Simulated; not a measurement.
YRh: all-electron results

```
Y Rh
1.0
     3.40700    0.00000    0.00000
     0.00000    3.40700    0.00000
     0.00000    0.00000    3.40700
Y Rh
1 1
Direct
  0.50000 0.50000 0.50000
  0.00000 0.00000 0.00000
```

Atoms are numbered in the order listed.

The conventional cell has a = 3.407 Å, b = 3.407 Å, c = 3.407 Å, α = 90.00°, β = 90.00°, γ = 90.00°. Y (atom 1) has 8 Rh at 2.95 Å as nearest neighbours. Around Rh (atom 2) lie 8 Y at 2.95 Å.

The cell is COD entry 2310893, as deposited and not checked against the literature; nothing was relaxed.

Levels of theory: DFT, PBEsol, all-electron LAPW, scalar-relativistic; DFT, PBEsol, PAW with the program's default frozen-core files, scalar-relativistic.

For LAPW: a Γ-centred 11×11×11 k mesh, Fermi–Dirac smearing of 0.05 eV, basis error target 1 meV/atom, no spin polarisation. PAW takes a cutoff of 420 eV at this cell (files made with PBE, cores remade for this functional). The runs share mesh, smearing and spin set-up. Values come from LAPW unless marked.

- Pressure at this cell: -2.46 GPa
- Band gap: none: bands cross the Fermi level, a metal
- Density of states at the Fermi level (0.2 eV bin): 0.57 states/eV per cell
- Löwdin charges (with 0.10 e of the cell spilling out of the atomic basis, so their sizes and signs hang on that basis): Y1 0.23, Rh2 -0.13 e
- Bader charges (from the PAW run): Y1 +1.49, Rh2 -1.49 e
- Volume per atom: 133.4 bohr³

Of two timed runs behind this (inputs of 2 atoms), the shorter took 15 s of wall time and the longer 16 s, on one thread of Intel Xeon 6975P-C (Granite Rapids). Launch command: `dft run input.yaml --threads 1 --pin off --max-ram 3072MiB --backend cpu --events-out ev --progress --plain --runs-dir out`. The hosts were shared, and the program was a development build.
